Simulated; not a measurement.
Fe (Fmmm), DFT, r2SCAN, PAW with the program's default frozen-core files, scalar-relativistic.

Command: `dft run input.yaml --threads 1 --pin off --max-ram 3072MiB --backend cpu --events-out ev --progress --plain --runs-dir out`

```yaml
crystal:
  lattice:
    - [0.0, 1.9417396906, 1.9651051623]
    - [1.4984397099, 0.0, 1.9651051623]
    - [1.4984397099, 1.9417396906, 0.0]
  atoms:
    - { symbol: Fe, position: [0.0, 0.0, 0.0], spin: 1.67 }
magnetization:
  spin_polarized: true
  initial_magnetization: 1.67
  spin_locking: { lock_magnetization: hard }
kpoints:
  mp_grid: { grid: [14, 14, 14] }
scf:
  occupations: { method: fixed }
  max_iter: 100
  lower_state_search: "off"
hamiltonian:
  xc: r2scan
  pseudopotentials: { kind: paw }
output:
  forces: true
  stress: true
  eigenvalues: true
```

Q: How does this run end?

A: The input was rejected before any iteration. Fixed occupations need whole electron counts in each spin channel, which a fractional held moment doesn't give.
```
Error: inconsistent input (scf.occupations.method, magnetization.initial_magnetization): a σ = 0 step fill (method: fixed, or a smearing width below the step floor) with lock_magnetization: hard fills the spin channels independently at N_up = (N_el + M)/2 = 8.835 and N_down = (N_el − M)/2 = 7.165 (N_el = 16, M = 1.67) — both must be integers for a σ = 0 step fill; set magnetization.initial_magnetization to an even integer, or use a smearing method with a finite width, such as fermi_dirac
```

The run behind this lasted 0.12 s of wall time on one thread of Arm Neoverse V1, with a peak memory of 0.074 GiB. The host was shared with other jobs. The program was a development build.
